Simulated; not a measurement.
The system is Co.

```
CELL_PARAMETERS angstrom
2.47056 0.00000 0.00000
-1.23528 2.13957 0.00000
0.00000 0.00000 8.08823
ATOMIC_POSITIONS crystal
Co 0.66667 0.33333 0.75000
Co 0.00000 0.00000 0.50000
Co 0.33333 0.66667 0.25000
Co 0.00000 0.00000 0.00000
```

Base run:

| Item | Value |
| --- | --- |
| Program | unnamed code |
| Functional | PBE |
| Potentials or basis | built-in PAW |
| Cutoff | 420 eV (not typed: the program's choice for these potentials) |
| k mesh | 10 × 10 × 3 |
| Occupations | fermi-dirac, width 0.05 eV |
| Spin | collinear spin, ferromagnetic start |
| Starting moments | [3.0, 3.0, 3.0, 3.0] μB |
| Fixed moment | 12 μB |

Its results: pressure 50.2 GPa; site moments Co +2.80, +2.78 μB.

The run is repeated on the same cell with these changes: fixed moment from 12 μB to 10 μB; moments at the start from [3.0, 3.0, 3.0, 3.0] to [2.5, 2.5, 2.5, 2.5]. What comes out?

Pressure 27.5 GPa; site moments Co +2.42, +2.41 μB.

Caveats: the total moment is fixed, so each spin has its own Fermi level; the thresholds are loose for stress; the pressure on the cell as given is tens of GPa (some runs).

Of two timed runs behind this (PBE single point; inputs of 4 atoms), the shorter took 4.7 s of wall time and the longer 5 s, on 2 threads of Arm Neoverse V1. Launch command: `dft run input.yaml --threads 2 --pin off --max-ram 5632MiB --backend cpu --events-out ev --progress --plain --runs-dir out`. The hosts were shared, and the program was a development build.
